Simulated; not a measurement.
## Cu: the effect of functional

Cu:

```xyz
1
Lattice="-1.4523 1.4523 1.3852 1.4523 -1.4523 1.3852 1.4523 1.4523 -1.3852" Properties=species:S:1:pos:R:3 pbc="T T T"
Cu    0.0000    0.0000    0.0000
```

This isn't the form of Cu at room conditions, which is fcc.

The cell isn't the ideal one: volume scaled by 1.02.

Alike in all runs:

- Program: an electronic-structure code
- Task: single point
- Potentials or basis: all-electron LAPW, scalar-relativistic
- Cutoff: 317 eV (chosen from the basis error)
- Basis error allowed: 0.001 eV/atom
- k mesh: 13 × 13 × 13
- Occupations: fermi-dirac, width 0.05 eV
- Spin: no spin polarisation

Problem. One run gave: pressure -4.4 GPa. Which functional did it use?
A. PBEsol
B. r2SCAN
C. LDA

Solution. A.

```csv
functional,pressure (GPa)
LDA,-10.5
PBEsol,-4.4
r2SCAN,-2.8
```

Time and hardware: 3 timed runs behind this took 12 to 15 s of wall time each, on one thread of Arm Neoverse V1. The hosts were shared, so the times are rough. The program was a development build.
